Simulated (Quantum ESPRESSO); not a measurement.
Crystal: BaC2.

```xyz
3
Lattice="-2.2035 2.2035 3.6345 2.2035 -2.2035 3.6345 2.2035 2.2035 -3.6345" Properties=species:S:1:pos:R:3 pbc="T T T"
Ba    0.0000    0.0000    0.0000
C     0.0000    0.0000    3.0020
C     0.0000    0.0000    4.2670
```

The cell comes from a database or a generator and needn't be the stable form of this composition.

Base run:

- Program: Quantum ESPRESSO 7.5
- Functional: BLYP
- Potentials or basis: GBRV 1.5 PBE
- Cutoff: 612 eV
- Density cutoff: 4898 eV
- k mesh: 6 × 6 × 6, shifted
- Occupations: fermi-dirac, width 0.05 eV
- Spin: no spin polarisation

Its results: pressure 1.2 GPa; largest force 0.335 eV/Å; electronic dielectric tensor (diagonal) 3.24, 3.24, 3.74.

Q: After a change of settings the same cell gave: pressure -0.8 GPa; largest force 0.426 eV/Å; electronic dielectric tensor (diagonal) 3.31, 3.31, 3.82. Which change was it?
A. functional from BLYP to LDA; potentials or basis from GBRV 1.5 PBE to GBRV 1.5 LDA
B. functional from BLYP to WC
C. functional from BLYP to PBEsol; potentials or basis from GBRV 1.5 PBE to GBRV 1.5 PBEsol
D. functional from BLYP to AM05

A: D.

AM05 binds more tightly than BLYP, so the same cell stands under less pressure.

Caveats: the potentials were made for another functional, which shifts forces and pressure.

Run times: 6 timed runs behind this (inputs of 3 atoms) took 4.7 to 6 min of wall time each (median 5.5 min), on one thread of AMD EPYC 7R43 (Zen 3). The hosts were shared with other jobs, which can slow a run.
